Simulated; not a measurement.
Runs of the program on MnPd. It takes space group Pm-3m (No. 221, cubic). Conventional cell: a = 3.110 Å, b = 3.110 Å, c = 3.110 Å, α = 90.00°, β = 90.00°, γ = 90.00°. Pd (site symmetry m-3m) is surrounded by 8 Mn at 2.69 Å. Mn (site symmetry m-3m) has 8 Pd at 2.69 Å as nearest neighbours. The cell comes from a database or a generator and needn't be the stable form of this composition.

| task | level | cell | smearing | points for each segment of the path | gap on the mesh (eV) | pressure (GPa) | moment (μB) | relaxed volume (Å³/atom) |
| --- | --- | --- | --- | --- | --- | --- | --- | --- |
| relaxation of cell and atoms | PBE | relaxed | fermi-dirac 0.05 eV | - | none | 0.0 | (b) | 15.18 |
| single point | PBE | as given | gaussian 0.011 eV | - | none | 0.7 | 4.30 | - |
| relaxation of cell and atoms | PBEsol+D3(BJ) | relaxed | fermi-dirac 0.05 eV | - | none | 0.0 | 4.30 | 13.98 |
| band structure | PBE | as given | fermi-dirac 0.05 eV | 14 | none | (a) | 4.36 | - |
| relaxation of cell and atoms | LDA | relaxed | fermi-dirac 0.05 eV | - | none | 0.0 | 4.30 | 13.87 |

Alike in all rows: potentials or basis built-in PAW; spin collinear, ferromagnetic start; k mesh 9 × 9 × 9; cutoff (eV) 420.

Problem. Estimate the missing entries.

Solution. (a) 1.2; (b) 4.37.

Caveats: the plane-wave basis is chosen anew once the cell has moved, so the energies of steps on either side of that aren't comparable (some runs); the PAW data sets come from PBE, with cores solved anew for the run's functional, which leaves a small shift of forces and pressure (some runs); pairwise dispersion overbinds metals, which lowers pressure and volume (some runs).

A k mesh can miss the band edges, and the runs leave out spin-orbit coupling on Pd.

A gap of «none» marks a metal or a gap under the smearing width.

Wall time of the runs with 2 atoms in the input: PBE single point, 2.7 s; PBE band structure, 3.6 s; PBE cell relaxation, 6.8 s; PBEsol+D3(BJ) cell relaxation, 10 s; LDA cell relaxation, 10 s. They ran on 2 threads of AMD EPYC 7R13 (Zen 3). Launch command: `dft run input.yaml --threads 2 --pin off --max-ram 5632MiB --backend cpu --events-out ev --progress --plain --runs-dir out`. This isn't a like-for-like benchmark. The hosts were shared, so the times are rough. The program was a development build.
